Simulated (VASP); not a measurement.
# HBr (Fmmm) in VASP: single point with PBE

Aim: the single point of HBr with PBE.

Program: VASP 6.6.1. These are calculated values, not measurements. Logs are shortened: lines on timing, memory, paths and dates and some standing lists are left out, and cuts for length are marked.

## (1) The crystal as given

Symmetry: Fmmm, No. 69, orthorhombic system. Conventional cell: a = 5.555 Å, b = 5.640 Å, c = 6.063 Å, α = 90.00°, β = 90.00°, γ = 90.00°. Around H (site symmetry mmm) lie 6 Br at 2.78 to 3.03 Å. Around Br (site symmetry mmm) lie 6 H at 2.78 to 3.03 Å.

## (2) Single point, PBE

INCAR

```
SYSTEM = HBr
PREC = Accurate ; ENCUT = 520
EDIFF = 1E-7 ; ISMEAR = -1
SIGMA = 0.02 ; LREAL = .FALSE.
LASPH = .TRUE. ; NELM = 100
ALGO = Fast ; ISIF = 2
LWAVE = .FALSE. ; LCHARG = .TRUE.
GGA = PE ; LELF = .TRUE.
LVHAR = .TRUE. ; NBANDS = 11
```

KPOINTS

```
regular mesh
0
G
  8 8 8
  0 0 0
```

POSCAR

```
HBr
1.0
    0.0000000000      2.8200000000      3.0315000000
    2.7775000000      0.0000000000      3.0315000000
    2.7775000000      2.8200000000      0.0000000000
H Br
1 1
Direct
    0.0000000000      0.0000000000      0.0000000000
    0.5000000000      0.5000000000      0.5000000000
```

Potentials or basis: VASP PAW PBE potentials, release 64 (H, Br).

The run is started by

```
$ cat potpaw_PBE.64/H/POTCAR potpaw_PBE.64/Br/POTCAR > POTCAR
$ mpirun -np 1 vasp_std > vasp.out
```

OUTCAR:

```text
SYSTEM = HBr
   PREC = Accurate
   ENCUT = 520
   EDIFF = 1E-7
   ISMEAR = -1
   LREAL = .FALSE.
   LASPH = .TRUE.
   NELM = 100
   ISIF = 2
   GGA = PE

 ion  position               nearest neighbor table
   1  0.000  0.000  0.000-
   2  0.500  0.500  0.500-

  LATTYP: Found a face centered orthorhombic cell.
 ALAT       =     5.5550000000
 B/A-ratio  =     1.0153015302
 C/A-ratio  =     1.0914491449

  Lattice vectors:

 A1 = (   0.0000000000,   2.8200000000,   3.0315000000)
 A2 = (   2.7775000000,   0.0000000000,   3.0315000000)
 A3 = (   2.7775000000,   2.8200000000,   0.0000000000)

Analysis of symmetry for initial positions (statically):
=====================================================================
 Subroutine PRICEL returns:
 Original cell was already a primitive cell.

 Routine SETGRP: Setting up the symmetry group for a
 face centered orthorhombic supercell.

 Subroutine GETGRP returns: Found  8 space group operations
 (whereof  8 operations were pure point group operations)
 out of a pool of  8 trial point group operations.

The static configuration has the point symmetry D_2h.

Analysis of symmetry for dynamics (positions and initial velocities):
=====================================================================
 Subroutine PRICEL returns:
 Original cell was already a primitive cell.

 Routine SETGRP: Setting up the symmetry group for a
 face centered orthorhombic supercell.

 Subroutine GETGRP returns: Found  8 space group operations
 (whereof  8 operations were pure point group operations)
 out of a pool of  8 trial point group operations.

The dynamic configuration has the point symmetry D_2h.

 Subroutine INISYM returns: Found  8 space group operations
 (whereof  8 operations are pure point group operations),
 and found     1 'primitive' translations

----------------------------------------------------------------------------------------

                                     Primitive cell

  volume of cell :      47.4888

  direct lattice vectors                    reciprocal lattice vectors
     0.000000000  2.820000000  3.031500000    -0.180018002  0.177304965  0.164934851
     2.777500000  0.000000000  3.031500000     0.180018002 -0.177304965  0.164934851
     2.777500000  2.820000000  0.000000000     0.180018002  0.177304965 -0.164934851

  length of vectors
     4.140337215  4.111508057  3.958144294     0.301740015  0.301740015  0.301740015

  position of ions in fractional coordinates (direct lattice)
[... 88 lines left out ...]
   TEBEG  =    0.0;   TEEND  =   0.0 temperature during run
   PSTRESS=    0.0 pullay stress
   NELECT =       8.0000    total number of electrons
   NUPDOWN=      -1.0000    fix difference up-down
   EMIN   =  10.00;   EMAX   =-10.00  energy-range for DOS
   EFERMI =   0.00;   METHOD = LEGACY
   ISMEAR =    -1;   SIGMA  =   0.02  broadening in eV -4-tet -1-fermi 0-gaus
   EFERMI_NEDOS =   21; number of points for ismear=-14 and -15
   IALGO  =     68    algorithm
   IMIX   =      4    mixing-type and parameters
     AMIX     =   0.40;   BMIX     =  1.00
     AMIX_MAG =   1.60;   BMIX_MAG =  1.00
  volume/ion in A,a.u.               =      23.74       160.23
  Fermi-wavevector in a.u.,A,eV,Ry     =   0.904152  1.708599 11.122628  0.817490
  Thomas-Fermi vector in A             =   2.027564
   LORBIT       =      0    0 simple, 1 ext, 2 COOP (PROOUT), +10 PAW based schemes
   GGA     = PE    functional components
   LHFCALC =     F    Hartree Fock is set to
   AEXX    =    0.0000 exact exchange contribution
   IVDW    =     0    specifies the selected vdW correction
   LEPSILON=     F    determine dielectric tensor
   LRPA    =     F    only Hartree local field effects (RPA)
 non-spin polarized calculation
 RMM-DIIS sequential band-by-band and
  energy-cutoff  :      520.00
  volume of cell :       47.49
 maximum number of plane-waves:      1299
   NGX = 15   NGY = 15   NGZ = 15

 number of electron       8.0000000 magnetization

 Free energy of the ion-electron system (eV)
  ---------------------------------------------------
  ext. energy  EPLUGINS =         0.00000000
  ---------------------------------------------------
  free energy    TOTEN  =        -2.65321923 eV

  energy without entropy =       -2.65203809  energy(sigma->0) =       -2.65262866

 E-fermi :  -1.9620     XC(G=0):  -7.5742

 val. band max:       -1.9800024186   @ k =   0.1250   0.0000   0.0000
 cond. band min:      -1.9106914744   @ k =   0.0000   0.0000   0.0000
 fundamental gap:      0.0693109442
 Fermi energy:        -1.9620230835

 k-point     1 :       0.0000    0.0000    0.0000
  band No.  band energies     occupation
      1     -15.2914      2.00000
      2      -2.5123      2.00000
      3      -2.0238      1.91276
      4      -1.9858      1.53321
      5      -1.9107      0.14264
      6       7.9103      0.00000
      7       9.0544      0.00000
      8       9.5863      0.00000
      9       9.6899      0.00000
     10      11.5592      0.00000
     11      12.0234      0.00000
[... 309 lines left out ...]
 k-point    24 :       0.3750    0.0000    0.1250
  band No.  band energies     occupation
      1     -15.0130      2.00000
      2      -4.6726      2.00000
      3      -2.2825      2.00000
      4      -2.2575      2.00000
      5      -0.4176      0.00000
      6       6.1163      0.00000
      7       8.1561      0.00000
      8       8.9706      0.00000
      9       9.9868      0.00000
     10      12.0458      0.00000
     11      13.2986      0.00000

 [... further k-points ...]

------------------------ aborting loop because EDIFF is reached ----------------------------------------

  FORCE on cell =-STRESS in cart. coord.  units (eV):
  Direction    XX          YY          ZZ          XY          YZ          ZX
  --------------------------------------------------------------------------------------
  -------------------------------------------------------------------------------------
  Total       -2.7517713     -2.3818368     -1.1381132      0.0000000      0.0000000      0.0000000
  in kB      -92.8393663    -80.3585024    -38.3977092      0.0000000      0.0000000      0.0000000
  external PRESSURE =     -70.5318593 kB  Pullay stress =       0.0000000 kB

 VOLUME and BASIS-vectors are now :
 -----------------------------------------------------------------------------
  energy-cutoff  :      520.00
  volume of cell :       47.49
      direct lattice vectors                 reciprocal lattice vectors
     0.000000000  2.820000000  3.031500000    -0.180018002  0.177304965  0.164934851
     2.777500000  0.000000000  3.031500000     0.180018002 -0.177304965  0.164934851
     2.777500000  2.820000000  0.000000000     0.180018002  0.177304965 -0.164934851

 POSITION                                       TOTAL-FORCE (eV/Angst)
 -----------------------------------------------------------------------------------
      0.00000      0.00000      0.00000         0.000000     -0.000000     -0.000000
      2.77750      2.82000      3.03150         0.000000      0.000000      0.000000
 -----------------------------------------------------------------------------------
    total drift:                               -0.000000     -0.000000      0.000000

  FREE ENERGIE OF THE ION-ELECTRON SYSTEM (eV)
  ---------------------------------------------------
  free  energy   TOTEN  =        -2.6532192252 eV

  energy  without entropy=       -2.6520380883  energy(sigma->0) =       -2.65262866
```

OSZICAR:

```text
N       E                     dE             d eps       ncg     rms          rms(c)
DAV:   1     0.288981337727E+02    0.28898E+02   -0.28757E+03  2090   0.545E+02
DAV:   2    -0.836843357837E+00   -0.29735E+02   -0.28685E+02  2490   0.963E+01
DAV:   3    -0.284309619597E+01   -0.20063E+01   -0.19919E+01  2549   0.275E+01
DAV:   4    -0.285401039524E+01   -0.10914E-01   -0.10914E-01  2417   0.245E+00
DAV:   5    -0.285406395718E+01   -0.53562E-04   -0.53562E-04  2586   0.172E-01    0.284E+00
RMM:   6    -0.266499166970E+01    0.18907E+00   -0.89009E-02  2107   0.135E+00    0.107E+00
RMM:   7    -0.265467202896E+01    0.10320E-01   -0.71761E-03  2276   0.486E-01    0.638E-01
RMM:   8    -0.265325762566E+01    0.14144E-02   -0.10112E-02  2319   0.596E-01    0.147E-01
RMM:   9    -0.265324393232E+01    0.13693E-04   -0.48398E-04  2567   0.165E-01    0.145E-01
RMM:  10    -0.265322780146E+01    0.16131E-04   -0.14200E-04  2418   0.734E-02    0.267E-02
RMM:  11    -0.265322069970E+01    0.71018E-05   -0.74447E-06  2694   0.225E-02    0.268E-02
RMM:  12    -0.265322089377E+01   -0.19407E-06   -0.18528E-05  2446   0.231E-02    0.141E-02
RMM:  13    -0.265321962225E+01    0.12715E-05   -0.88913E-07  2693   0.652E-03    0.796E-03
RMM:  14    -0.265321923675E+01    0.38551E-06   -0.67360E-07  2509   0.428E-03    0.763E-04
RMM:  15    -0.265321922519E+01    0.11554E-07   -0.37733E-08  1770   0.144E-03
   1 F= -.26532192E+01 E0= -.26526287E+01  d E =-.118114E-02
```

stdout:

```text
POSCAR found type information on POSCAR H Br
 POSCAR found :  2 types and       2 ions
 scaLAPACK will be used
 LDA part: xc-table for (Slater+PW92), standard interpolation
 POSCAR, INCAR and KPOINTS ok, starting setup
 FFT: planning ... GRIDC
 FFT: planning ... GRID_SOFT
 FFT: planning ... GRID
 WAVECAR not read
 entering main loop
```

It took 38 s on 1 thread of Intel Xeon Platinum 8488C (Sapphire Rapids), shared host; peak memory 0.2 GiB.

Results:

```yaml
Free_energy: -2.6532 eV
Pressure: -7.1 GPa
Band_gap_on_the_k_mesh: none (metal or under the smearing width)
```

Stress tensor (GPa, compression positive):
```
-9.28  0.00  0.00
 0.00 -8.04  0.00
 0.00  0.00 -3.84
```
